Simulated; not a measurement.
## Sn across functionals

```
Sn
1.0
    -1.59075    1.59075    2.91565
     1.59075   -1.59075    2.91565
     1.59075    1.59075   -2.91565
Sn
1
Cartesian
  0.0000 0.0000 0.0000
```

The cell is COD entry 1540069, as deposited and not checked against the literature; nothing was relaxed.

No spin–orbit coupling, which matters for the heavy atoms here.

One fixed cell is solved with several functionals by full-potential LAPW, scalar-relativistically. A positive pressure means that the functional wants a larger cell.

Sampling and basis: a Γ-centred 18×18×18 k mesh, Fermi–Dirac smearing of 0.03 eV, basis error target 1 meV/atom, no spin polarisation.

```json
{"setting": "PBE", "P (GPa)": "-1.64", "lowest level at Γ above −25 eV, from the valence-band top or, without a gap, the Fermi level (eV)": "-21.66"}
{"setting": "LDA", "P (GPa)": "-5.22", "lowest level at Γ above −25 eV, from the valence-band top or, without a gap, the Fermi level (eV)": "-21.52"}
{"setting": "PBEsol", "P (GPa)": "-4.11", "lowest level at Γ above −25 eV, from the valence-band top or, without a gap, the Fermi level (eV)": "-21.56"}
{"setting": "r²SCAN", "P (GPa)": "-2.79", "lowest level at Γ above −25 eV, from the valence-band top or, without a gap, the Fermi level (eV)": "-22.43"}
```

Run times: 4 timed runs behind this took 30 to 33 s of wall time each, on one thread of AMD EPYC 7R13 (Zen 3), where recorded. Launch command of the longest: `dft run input.yaml --threads 1 --pin off --max-ram 2048MiB --backend cpu --events-out ev --progress --plain --runs-dir out`. Some hosts were shared with other jobs. The program was a development build.
